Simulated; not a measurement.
The system is TiO.

```
Ti O
1.0
     3.03100    0.00000    0.00000
    -1.51550    2.62492    0.00000
     0.00000    0.00000    3.23770
Ti O
1 1
Direct
  0.66667 0.33333 0.00000
  0.00000 0.00000 0.50000
```

| Property | Result |
| --- | --- |
| Program | unnamed code |
| Task | relaxation of cell and atoms |
| Functional | HSEsol |
| Potentials or basis | built-in PAW |
| Cutoff | 420 eV (not typed: the program's choice for these potentials) |
| k mesh | 5 × 5 × 4 |
| Occupations | fermi-dirac, width 0.05 eV |
| Spin | no spin polarisation |

At the start: volume 12.88 Å³/atom.

Task: Where does the relaxation end?

Result: It ends after 10 steps and the volume is 9.22 Å³/atom (-28.4 %); space group P-6m2 (No. 187, to 0.05 Å).

Step by step:
| step | energy change (eV) | largest force (eV/Å) | volume (Å³) |
| --- | --- | --- | --- |
| 1 | 0.0000 | 0.0000 | 25.76 |
| 2 | -0.7704 | 0.0000 | 23.03 |
| 3 | -1.3137 | 0.0000 | 20.51 |
| 4 | -1.4962 | 0.0000 | 18.38 |
| 5 | -1.4972 | 0.0000 | 18.48 |
| 6 | -1.4975 | 0.0000 | 18.49 |
| 7 | -1.4976 | 0.0000 | 18.48 |
| 8 | -1.4922 | 0.0000 | 18.48 |
| 9 | -1.4924 | 0.0000 | 18.45 |
| 10 | -1.4923 | 0.0000 | 18.45 |

Final structure:
```
Ti O
1.0
     2.76793    0.00000    0.00000
    -1.38396    2.39710    0.00000
     0.00000    0.00000    2.78046
Ti O
1 1
Direct
  0.66667 0.33333 0.00000
  0.00000 0.00000 0.50000
```

Caveat: the k mesh is coarse (spacing up to 0.49 Å⁻¹), so the values aren't converged, least of all with exact exchange; the volume moved by over 15 %; the plane-wave basis is chosen anew once the cell has moved, so the energies of steps on either side of that aren't comparable; the pressure holds a Pulay correction of +0.5 GPa for the finite cutoff; the volume moved by -28 % from the deposited cell, more than functionals usually miss; the PAW data sets come from PBE, with cores solved anew for the run's functional, which leaves a small shift of forces and pressure.

Timing: the HSEsol cell relaxation behind this (2 atoms in its input) took 94 s of wall time on one NVIDIA H100 GPU, with 2 threads of AMD EPYC 7R13 (Zen 3). The host was shared, so the time is rough. The program was a development build.
